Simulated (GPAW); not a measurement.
# SiC (Moissanite 3C) (F-43m) in GPAW: further runs, part 2 of 2

GPAW 26.7.0. Earlier steps stand in the parts before.

### 5 Single point, PBE

run.py

```python
from ase import Atoms
from ase.dft.bandgap import bandgap
from ase.io import write
from ase.units import GPa
from gpaw import GPAW, PW

atoms = Atoms(['Si', 'C'],
              cell=[[0.0, 2.179, 2.179],
                    [2.179, 0.0, 2.179],
                    [2.179, 2.179, 0.0]],
              scaled_positions=[[0.0, 0.0, 0.0],
                                [0.75, 0.75, 0.75]],
              pbc=True)

calc = GPAW(mode=PW(650),
            xc='PBE',
            kpts={'size': (8, 8, 8), 'gamma': True},
            occupations={'name': 'fermi-dirac', 'width': 0.01},
            nbands=11,
            convergence={'density': 1e-05, 'energy': 1e-05},
            maxiter=150,
            txt='gpaw.txt')
atoms.calc = calc
energy = atoms.get_potential_energy()
forces = atoms.get_forces()
stress = atoms.get_stress()
calc.write('gs.gpw')
write('result.traj', atoms)
print(f'Energy: {energy:.6f} eV')
print('Forces (eV/A):')
print(forces.round(4))
print('Stress (GPa):', (stress / GPa).round(3))
print('Fermi level:', round(calc.get_fermi_level(), 4), 'eV')
print(f'Gap: {bandgap(calc)[0]:.4f} eV, direct: {bandgap(calc, direct=True)[0]:.4f} eV')
```

Potentials or basis: GPAW PAW data sets (gpaw-data 1.2.1), pw.

The run is started by

```bash
> OMP_NUM_THREADS=1 python run.py
```

gpaw.txt:

```text
__  _  _
 | _ |_)|_||  |
 |__||  | ||/\| - 26.7.0

Input parameters:
  mode=PW(ecut=650.0),
  convergence={'density': 1e-05, 'energy': 1e-05},
  kpts=MonkhorstPack(size=(8, 8, 8), gamma=True),
  maxiter=150,
  nbands=11,
  occupations=Occupations(name='fermi-dirac', width=0.01),
  xc=XC(name='PBE')

Diagonalizing LCAO Hamiltonian
Converting LCAO to pw mode

                 C

       Si

Atoms  # Å, Bohr magnetons
|   | symbol |        x |        y |        z |    initial magnetic moments |
|---|--------|----------|----------|----------|-----------------------------|
| 0 |     Si | 0.000000 | 0.000000 | 0.000000 | ( 0.0000,  0.0000,  0.0000) |
| 1 |      C | 3.268500 | 3.268500 | 3.268500 | ( 0.0000,  0.0000,  0.0000) |

Unit cell  # Å
| periodic |        x |        y |        z |  lengths |    angles |
|----------|----------|----------|----------|----------|-----------|
|      yes | 0.000000 | 2.179000 | 2.179000 | 3.081571 | 60.000000 |
|      yes | 2.179000 | 0.000000 | 2.179000 | 3.081571 | 60.000000 |
|      yes | 2.179000 | 2.179000 | 0.000000 | 3.081571 | 60.000000 |

Number of symmetries: 24
Symmetry operations  # r_c * U_cc + t_c -> r_c
|    | kind |            matrix            |
|----|------|------------------------------|
|  0 |  E   |  1, 0, 0,  0, 1, 0,  0, 0, 1 |
|  1 |  σ   |  1, 0, 0,  0, 0, 1,  0, 1, 0 |
|  2 |  σ   |  1, 0,-1,  0, 1,-1,  0, 0,-1 |
|  3 |  C3  |  1, 0,-1,  0, 0,-1,  0, 1,-1 |
|  4 |  C3  |  1,-1, 0,  0,-1, 1,  0,-1, 0 |
|  5 |  σ   |  1,-1, 0,  0,-1, 0,  0,-1, 1 |
|  6 |  σ   |  0, 1, 0,  1, 0, 0,  0, 0, 1 |
|  7 |  C3  |  0, 1, 0,  0, 0, 1,  1, 0, 0 |
|  8 |  C2  |  0, 1,-1,  1, 0,-1,  0, 0,-1 |
[... 143 lines left out ...]
|---------|-|-------------|-------|-------|
|iter:   1| |  -16.589953 | -0.15 |       |
|iter:   2| |  -16.214138 | -2.44 | -0.56 |
|iter:   3| |  -14.962811 | -0.96 | -0.61 |
|iter:   4| |  -14.968443 | -2.93 | -1.32 |
|iter:   5| |  -14.971744 | -3.49 | -1.69 |
|iter:   6| |  -14.971811 | -5.47 | -2.68 |
|iter:   7| |  -14.971816c| -6.66 | -3.26 |
|iter:   8| |  -14.971816c| -8.29c| -4.13 |
|iter:   9| |  -14.971816c| -8.51c| -5.07c|

Converged in 9 steps
Energy contributions relative to reference atoms: (reference = -8913.972366)

Energy contributions:
  Kinetic:          16.264484
  Coulomb:         -13.695671
  Zero:             -0.016213
  External:          0.000000
  Xc:              -17.524416
  Entropy:          -0.000000
  Spinorbit:         0.000000
  ----------------------------
  Free energy:     -14.971816
  Extrapolated:    -14.971816

dipole moment: (-8.055404, -8.055404, -8.055404)  # |e|*Ang

Fermi level: 9.347
Eigenvalues  # (at kpt = [0.000, 0.000, 0.000])
| band index |      eig [eV] | occ [0-2] |
|------------|---------------|-----------|
|          0 |        -7.164 |     2.000 |
|          1 |         8.250 |     2.000 |
|          2 |         8.250 |     2.000 |
|          3 |         8.250 |     2.000 |
|          4 |        14.511 |     0.000 |
|          5 |        15.550 |     0.000 |
|          6 |        15.550 |     0.000 |
|          7 |        15.550 |     0.000 |
|          8 |        22.762 |     0.000 |
|          9 |        22.762 |     0.000 |
|         10 |        24.741 |     0.000 |

Gap: 1.349 eV
Transition (v -> c):
  (s=0, k=0, n=3, [0.00, 0.00, 0.00]) -> (s=0, k=24, n=4, [0.50, 0.50, 0.00])
Direct/indirect transitions are different
Direct gap: 4.542 eV
Transition at: (s=0, k=24, n=3, [0.50, 0.50, 0.00])

Forces  # eV/Ang
|        x |        y |       z |
|----------|----------|---------|
|  0.00000 | -0.00000 | 0.00000 |  # Si   0
| -0.00000 | -0.00000 | 0.00000 |  # C    1

Stress tensor  # eV/Ang^3
|         x |         y |         z |
|-----------|-----------|-----------|
| -0.029125 | -0.000000 |  0.000000 |
| -0.000000 | -0.029125 |  0.000000 |
|  0.000000 |  0.000000 | -0.029125 |

# Writing to gs.gpw (mode='')
```

What came out:

* Free energy: -14.9718 eV
* Pressure: 4.7 GPa
* Band gap on the k mesh: 1.35 eV, indirect (least direct gap 4.54 eV)

Levels at points of the mesh, in eV from the valence-band top:
```
           k point  band 1  band 2  band 3  band 4  band 5  band 6  band 7
(0.00, 0.00, 0.00)  -15.41    0.00    0.00    0.00    6.26    7.30    7.30
(0.50, 0.50, 0.00)  -10.40   -7.80   -3.19   -3.19    1.35    4.31   14.03
(0.50, 0.50, 0.50)  -11.84   -8.55   -1.05   -1.05    5.43    7.22    7.22
```

Caveat: the cutoff is short for stress and forces, so pressures can be off by a GPa or more.

### 6 Single point, PBE (volume scaled by 0.92)

Edit run.py of step 5 so:

```diff
@@ -7,5 +7,5 @@
 atoms = Atoms(['Si', 'C'],
-              cell=[[0.0, 2.179, 2.179],
-                    [2.179, 0.0, 2.179],
-                    [2.179, 2.179, 0.0]],
+              cell=[[0.0, 2.1192710523, 2.1192710523],
+                    [2.1192710523, 0.0, 2.1192710523],
+                    [2.1192710523, 2.1192710523, 0.0]],
               scaled_positions=[[0.0, 0.0, 0.0],
@@ -14,9 +14,9 @@
 
-calc = GPAW(mode=PW(650),
+calc = GPAW(mode=PW(550),
             xc='PBE',
-            kpts={'size': (8, 8, 8), 'gamma': True},
-            occupations={'name': 'fermi-dirac', 'width': 0.01},
+            kpts={'size': (9, 9, 9), 'gamma': True},
+            occupations={'name': 'fermi-dirac', 'width': 0.05},
             nbands=11,
             convergence={'density': 1e-05, 'energy': 1e-05},
-            maxiter=150,
+            maxiter=80,
             txt='gpaw.txt')
```

Potentials or basis: GPAW PAW data sets (gpaw-data 1.2.1), pw.

The run is started by

```bash
> OMP_NUM_THREADS=1 python run.py
```

These settings aren't checked as converged: the numbers below hold their error.

What came out:

```
Free energy            : -14.8123 eV
Pressure               : 27.3 GPa
Band gap on the k mesh : 1.43 eV, indirect (least direct gap 4.71 eV)
```

Caveat: the cutoff is short for stress and forces, so pressures can be off by a GPa or more; an odd mesh through Γ misses points on the zone boundary, where band edges often lie.

### 7 Comparison with measurements

Step 2. A measured gap of SiC is 2.4 eV (indirect; quoted in “Insight into the structural, elastic and electronic properties of a new orthorhombic 6O-SiC polytype”, 2020, pmc:7200658); the calculated 1.35 eV misses it by -1.05 eV. The value is that of PBE on a finite k mesh, which can miss the band edges, without temperature or zero-point motion. Semilocal functionals fall short of measured gaps as a rule.

Step 5. Against the measured gap of SiC, 2.4 eV (indirect; quoted in “Insight into the structural, elastic and electronic properties of a new orthorhombic 6O-SiC polytype”, 2020, pmc:7200658), the calculated 1.35 eV is off by -1.05 eV. The value is that of PBE on a finite k mesh, which can miss the band edges, without temperature or zero-point motion. Semilocal functionals fall short of measured gaps as a rule.
